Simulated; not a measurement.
# LuBi (Fm-3m): equation of state

The task here is to estimate one member of a computed series from the others.

Program: an electronic-structure code. Level of theory: DFT r²SCAN, scalar-relativistic, plane waves, PAW. These are calculated values, not measurements.

### The structure to begin with

Symmetry: Fm-3m, No. 225, cubic system. The conventional cell has a = 6.203 Å, b = 6.203 Å, c = 6.203 Å, α = 90.00°, β = 90.00°, γ = 90.00°. Lu (site symmetry m-3m) has 6 Bi at 3.10 Å as nearest neighbours. Bi (site symmetry m-3m) has 6 Lu at 3.10 Å as nearest neighbours.

Coordinates:

```
Lu Bi
1.0
     0.00000    3.10146    3.10146
     3.10146    0.00000    3.10146
     3.10146    3.10146    0.00000
Lu Bi
1 1
Direct
  0.50000 0.50000 0.50000
  0.00000 0.00000 0.00000
```

This cell comes from an earlier session at r²SCAN: 29.833 Å³/atom at 0.00 GPa, on a 10×10×10 mesh.

Volume factors to run: 0.980, 1.020, 0.960, 1.040.

The first run:

File input.yaml:

```yaml
crystal:
  lattice:
    - [0.0, 3.0806481427, 3.0806481427]
    - [3.0806481427, 0.0, 3.0806481427]
    - [3.0806481427, 3.0806481427, 0.0]
  atoms:
    - { symbol: Lu, position: [0.5, 0.5, 0.5] }
    - { symbol: Bi, position: [0.0, 0.0, 0.0] }
basis:
  ecutwfc: 500
  ecutrho_ratio: 4
kpoints:
  mp_grid: { grid: [10, 10, 10] }
hamiltonian:
  xc: r2scan
scf:
  occupations: { method: gaussian, width: 0.05 }
output:
  forces: true
  stress: true
  eigenvalues: true
```

On the command line:

```
$ dft run input.yaml --threads 2 --pin off --max-ram 5120MiB --backend cpu --events-out ev --progress --plain --runs-dir out
```

Steps of the session up to this table: Scaling the volume by 0.980; Volume × 1.020; Scaling the volume by 0.960; Volume × 1.040.

One table of the session follows, with a row left open; its other results are not shown here.

It belongs to the step «The fit». 

```
volume (Å³/atom)  energy (meV/atom)  pressure (GPa)
          28.640               9.77            2.67
          29.237                  ?               ?
          29.833               0.00            0.00
          30.430               2.21           -1.17
          31.027               8.54           -2.22
```

**Question.** Estimate the row for volume (Å³/atom) = 29.237.

Worked estimate for «energy (meV/atom)». A straight line through the neighbours (28.640, 9.77) and (29.833, 0.00) gives 9.77 + (0.00 − 9.77) × (29.237 − 28.640) / (29.833 − 28.640) = 4.88; a parabola fitted to 3 rows on both sides gives 2.52.

**Answer.** energy (meV/atom): 2.37; pressure (GPa): 1.28. In «energy (meV/atom)» the line misses by +2.51 and the parabola by +0.15.

Run times: 5 of the runs behind this (r2SCAN single point; inputs of 2 atoms) took 25 to 80 s of wall time each (median 28 s), on 2 threads of Intel Xeon at 2.5 GHz (Skylake/Cascade Lake). The hosts were shared with other jobs. The program was a development build.
